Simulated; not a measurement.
Na2Te under changes of volume

One of the cells (32.605 Å³/atom); the others are scaled copies at fixed shape and fractional positions:

```
Te Na
1.0
     0.00000    3.65700    3.65700
     3.65700    0.00000    3.65700
     3.65700    3.65700    0.00000
Te Na
1 2
Direct
  0.00000 0.00000 0.00000
  0.75000 0.75000 0.75000
  0.25000 0.25000 0.25000
```

```yaml
Program: an electronic-structure code
Functional: PBEsol
Potentials_or_basis: built-in PAW
Cutoff: "420 eV (not typed: the program's choice for these potentials)"
k_mesh: 6 × 6 × 6
Occupations: fermi-dirac, width 0.05 eV
Spin: no spin polarisation
```

| volume (Å³/atom) | energy over the lowest point (meV/atom) | pressure (GPa) | gap on the mesh (eV) |
| --- | --- | --- | --- |
| 30.649 | 2.30 | 0.7 | 2.11 |
| 31.301 | 0.25 | 0.3 | 2.05 |
| 31.953 | 0.00 | -0.1 | 2.00 |
| 32.605 | ? | ? | ? |
| 33.257 | 4.23 | -0.9 | 1.90 |
| 33.909 | 8.38 | -1.2 | 1.85 |
| 34.561 | 13.71 | -1.4 | 1.81 |

Task: What does the run at 32.605 Å³/atom give?

Result: Energy over the lowest point 1.39 meV/atom; pressure -0.5 GPa; gap on the mesh 1.95 eV.

Worked out: A Birch-Murnaghan fit of order 3 (a polynomial in V^(-2/3)) to the other rows has its minimum at 31.72 Å³/atom with B0 = V·E''(V) = 20 GPa and B' = 4.3. It gives 1.39 meV/atom at 32.605 Å³/atom, against the run's 1.39, and -dE/dV = -0.5 GPa, against -0.5. A straight line through the other rows of the gap, of slope -2.5 eV per unit of ln V (its deformation potential), gives 1.95 eV, against the run's 1.95.

Energies are extrapolated to zero smearing.

Caveats: spin-orbit coupling is left out, which moves the levels of the heavy elements; the PAW data sets come from PBE, with cores solved anew for the run's functional, which leaves a small shift of forces and pressure.

Timing: 7 timed runs behind this (PBEsol single point; inputs of 3 atoms) took 1.1 to 1.6 s of wall time each (median 1.1 s), on 2 threads of Arm Neoverse V1. Launch command: `dft run input.yaml --threads 2 --pin off --max-ram 5632MiB --backend cpu --events-out ev --progress --plain --runs-dir out`. The hosts were shared, so the times are rough. The program was a development build.
